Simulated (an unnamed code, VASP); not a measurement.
Given: the input of a run of VASP 6.6.1 on AlPt.

INCAR

```
SYSTEM = AlPt
ALGO = Normal ; EDIFF = 1E-7
ENCUT = 520 ; GGA = PE
ISIF = 2 ; ISMEAR = -1
LASPH = .True. ; LCHARG = .False.
LREAL = .False. ; LWAVE = .False.
NBANDS = 14 ; NELM = 100
PREC = Accurate ; SIGMA = 0.05
```

Contents of KPOINTS:

```
k-points
0
Gamma
  9 9 9
  0 0 0
```

Contents of POSCAR:

```
AlPt
1.0
    3.1120204112      0.0000000000      0.0000000000
    0.0000000000      3.1120204112      0.0000000000
    0.0000000000      0.0000000000      3.1120204112
Pt Al
1 1
Direct
    0.5000000000      0.5000000000      0.5000000000
    0.0000000000      0.0000000000      0.0000000000
```

Potentials or basis: VASP PAW PBE potentials, release 64 (Pt, Al).

Run with:

```bash
$ cat potpaw_PBE.64/Pt/POTCAR potpaw_PBE.64/Al/POTCAR > POTCAR
$ mpirun -np 1 vasp_std > vasp.out
```

Question: Set up the same calculation for the unnamed code. Potentials there: unnamed-code PAW.

Answer: As run (the cutoff follows the program's own potentials):

The input input.yaml:

```yaml
crystal:
  lattice:
    - [3.1120204112, 0.0, 0.0]
    - [0.0, 3.1120204112, 0.0]
    - [0.0, 0.0, 3.1120204112]
  atoms:
    - { symbol: Pt, position: [0.5, 0.5, 0.5] }
    - { symbol: Al, position: [0.0, 0.0, 0.0] }
hamiltonian:
  xc: pbe
  pseudopotentials: { kind: paw }
kpoints:
  mp_grid: { grid: [9, 9, 9] }
scf:
  occupations: { method: fermi_dirac, width: 0.05 }
output:
  forces: true
  stress: true
  eigenvalues: true
```

Potentials or basis: unnamed-code PAW.

Run with:

```sh
$ dft run input.yaml --threads 2 --pin off --max-ram 5120MiB --backend cpu --events-out ev --progress --plain --runs-dir out
```

Both were run:

|  | VASP | unnamed code | unnamed code less VASP |
| --- | --- | --- | --- |
| gap on the k mesh at the Fermi level (eV) | none | none | - |
| pressure (GPa) | -3.9 | -3.7 | +0.17 |

A gap of «none» marks a metal or a gap that the smearing closes. The two sets of potentials don't hold the same shells in valence.

The runs have no spin-orbit coupling, so splittings on Pt are missing.

Run times:

|  | VASP | unnamed code |
| --- | --- | --- |
| wall time | not given | 0.74 s |
| run on | 1 core | 2 threads |
| processor | AMD EPYC 9R45 (Zen 5) | Intel Xeon at 2.7 GHz |
| launch command | `mpirun -np 1 vasp_std > vasp.out` | `dft run input.yaml --threads 2 --pin off --max-ram 5120MiB --backend cpu --events-out ev --progress --plain --runs-dir out` |

Each time is that of a single run on a shared host, so it is rough. A run may also have computed things that aren't shown. The unnamed code was a development build.
